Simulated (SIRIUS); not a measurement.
**HgPt in SIRIUS: tuning threads**

HgPt:

```
CELL_PARAMETERS angstrom
2.97100 0.00000 0.00000
0.00000 2.97100 0.00000
0.00000 0.00000 3.82500
ATOMIC_POSITIONS crystal
Hg 0.00000 0.00000 0.00000
Pt 0.50000 0.50000 0.50000
```

| Item | Value |
| --- | --- |
| Program | SIRIUS 7.10.0 |
| Task | single point |
| Functional | LDA |
| Potentials or basis | PseudoDojo 0.4.1 LDA stringent (scalar relativistic) |
| Cutoff | 1054 eV |
| Density cutoff | 4214 eV |
| k mesh | 6 × 6 × 5 |
| Occupations | fermi-dirac, width 0.05 eV |
| Spin | no spin polarisation |

These are the settings of the first run; the series varies threads, with any setting tied to it.

Hardware: Arm Neoverse N1.

| threads | energy less the last converged row (meV/atom) | SCF cycles | wall time (s) | peak memory (GiB) |
| --- | --- | --- | --- | --- |
| 1 | 0.00 | 11 | 82 | 0.35 |
| 2 | 0.00 | 11 | 63 | 0.38 |
| 4 | 0.00 | 11 | 53 | 0.4 |
| 8 | 0.00 | 11 | 48 | 0.41 |
| 16 | 0.00 | 11 | 45 | 0.41 |
| 32 | 0.00 | 11 | 45 | 0.42 |
| 56 | 0.00 | 11 | 50 | 0.48 |

Fastest here: 32 (45 s), level within noise with 4, 8, 16, 56; slowest of those that converged: 1 (82 s). These are single runs, one after another on one machine, so differences under about a fifth mean little.

Spin-orbit coupling is left out, which matters for the levels of Hg, Pt.
